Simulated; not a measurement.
**Ge: the effect of functional**

The system is Ge.

```xyz
2
Lattice="-2.4622 2.6150 1.4175 2.4622 -2.6150 1.4175 2.4622 2.6150 -1.4175" Properties=species:S:1:pos:R:3 pbc="T T T"
Ge    0.0000    1.3075    0.1816
Ge    2.4622    1.3075    1.2359
```

This isn't the form of Ge at room conditions, which is diamond.

The cell isn't the ideal one: volume scaled by 0.96.

Alike in all runs:

```yaml
Program: an electronic-structure code
Task: single point
Potentials_or_basis: all-electron LAPW, scalar-relativistic
Basis_error_allowed: 0.001 eV/atom
k_mesh: 11 × 11 × 11
Occupations: fermi-dirac, width 0.05 eV
Spin: no spin polarisation
```

| functional | cutoff | pressure (GPa) | largest force (eV/Å) |
| --- | --- | --- | --- |
| LDA | 262 eV (chosen from the basis error) | ? | ? |
| PBEsol | 262 eV (chosen from the basis error) | 0.6 | 0.05 |
| r2SCAN | 261 eV (chosen from the basis error) | 1.8 | 0.09 |

Question: What does the run with functional LDA give?

Answer: Pressure -1.3 GPa; largest force 0.06 eV/Å.

Wall time of the runs with 2 atoms in the input: LDA single point, 20 s; PBEsol single point, 23 s; r2SCAN single point, 27 s. They ran on one thread of Intel Xeon 6975P-C (Granite Rapids). The times give a sense of scale, and aren't a controlled comparison. The hosts were shared with other jobs. The program was a development build.
